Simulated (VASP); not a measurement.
The system is Mg3Ti.

```
Ti Mg
1.0
     3.06740    0.00000    0.00000
     0.00000    5.04957    0.00000
     0.00000    0.00000    5.47464
Ti Mg
1 3
Direct
  0.50000 0.00000 0.16729
  0.50000 0.50000 0.84596
  0.00000 0.50000 0.32300
  0.00000 0.00000 0.66375
```

The cell comes from a database or a generator and needn't be the stable form of this composition.

- Program: VASP 6.6.1
- Task: single point
- Functional: PBE
- Potentials or basis: VASP PAW PBE potentials, release 64 (Ti_sv, Mg)
- Cutoff: 520 eV
- k mesh: 9 × 5 × 5
- Occupations: fermi-dirac, width 0.05 eV
- Spin: no spin polarisation

On this cell: pressure -0.5 GPa; largest force 0.038 eV/Å; band gap on the k mesh none (metal or under the smearing width).

The same run follows on a disturbed copy (atoms moved at random, drawn with an rms of 0.05 Å):

```xyz
4
Lattice="3.0674 0.0000 0.0000 0.0000 5.0496 0.0000 0.0000 0.0000 5.4746" Properties=species:S:1:pos:R:3 pbc="T T T"
Ti    1.5210    0.0087    0.9122
Mg    1.5176    2.5301    4.6103
Mg   -0.0040    2.4924    1.7806
Mg   -0.0103   -0.0133    3.6742
```

Question: What does the disturbed cell give?

Answer: The energy (extrapolated to zero smearing) moves by +2.3 meV/atom; pressure -0.5 GPa; largest force 0.186 eV/Å; band gap on the k mesh none (metal or under the smearing width).

Forces in eV/Å, atoms in the order of the input:
```
Ti   0.019 -0.122  0.087
Mg   0.014 -0.038  0.137
Mg  -0.023  0.121 -0.043
Mg  -0.009  0.039 -0.182
```

Stress tensor (GPa, compression positive):
```
-0.24 -0.01 -0.03
-0.01 -1.36  0.05
-0.03  0.05  0.00
```

Timing: of two timed runs behind this (PBE single point; inputs of 4 atoms), the shorter took 44 s of wall time and the longer 1.8 min, on one MPI rank of Intel Xeon Platinum 8488C (Sapphire Rapids). Launch command: `mpirun -np 1 vasp_std > vasp.out`. The hosts were shared with other jobs, which can slow a run.
